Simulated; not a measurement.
Relaxation of BaSn2

These are results of DFT PBE, scalar-relativistic, plane waves, PAW, not measurements. Settings: 420 eV cutoff, 9×9×6 k-mesh, Gaussian smearing of 0.01 eV, no spin polarisation.

What was changed: equal strain along all axes, cell held, atoms relaxed: -2.0 %.

Command:

```bash
dft run input.yaml --threads 1 --pin off --max-ram 1331MiB --backend cpu --events-out ev --progress --plain --runs-dir out
```

Input:

```yaml
crystal:
  lattice:
    - [4.6657968332, 0.0, 0.0]
    - [-2.3328984166, 4.0406985865, 0.0]
    - [0.0, 0.0, 5.4595043805]
  atoms:
    - { symbol: Ba, position: [0.0, 0.0, 0.5] }
    - { symbol: Sn, position: [0.6666666667, 0.3333333333, 0.8954226839] }
    - { symbol: Sn, position: [0.3333333333, 0.6666666667, 0.1045773161] }
basis:
  ecutwfc: 420
kpoints:
  mp_grid: { grid: [9, 9, 6] }
hamiltonian:
  xc: pbe
scf:
  occupations: { method: gaussian, width: 0.01 }
output:
  forces: true
  stress: true
  eigenvalues: true
relax:
  adjacent_minimum: "off"
  f_tol: 0.008
  max_steps: 40
```

F is the free energy.

Steps:

```json
{"step": "1", "F − F(1) (eV)": "0.0000", "largest force component (eV/Å)": "0.053"}
{"step": "2", "F − F(1) (eV)": "-0.0001", "largest force component (eV/Å)": "0.044"}
{"step": "3", "F − F(1) (eV)": "-0.0003", "largest force component (eV/Å)": "0.000"}
{"step": "4", "F − F(1) (eV)": "-0.0003", "largest force component (eV/Å)": "0.000"}
```

Relaxed structure:

```cif
data_structure
_symmetry_space_group_name_H-M 'P 1'
_symmetry_Int_Tables_number 1
_cell_length_a 4.6658
_cell_length_b 4.6658
_cell_length_c 5.4595
_cell_angle_alpha 90.000
_cell_angle_beta 90.000
_cell_angle_gamma 120.000
_cell_volume 102.93
loop_
_atom_site_label
_atom_site_type_symbol
_atom_site_fract_x
_atom_site_fract_y
_atom_site_fract_z
_atom_site_occupancy
Ba1 Ba 0.00000 0.00000 0.50000 1
Sn1 Sn 0.66667 0.33333 0.89428 1
Sn2 Sn 0.33333 0.66667 0.10572 1
```

It takes space group P-3m1 (No. 164, trigonal). The conventional cell has a = 4.666 Å, b = 4.666 Å, c = 5.460 Å, α = 90.00°, β = 90.00°, γ = 120.00°. Ba (site symmetry -3m) has 6 Sn at 3.45 Å as nearest neighbours. Around Sn (site symmetry 3m) lie 3 Sn at 2.93 Å.

The run converged. The run took of the order of 13 core-seconds.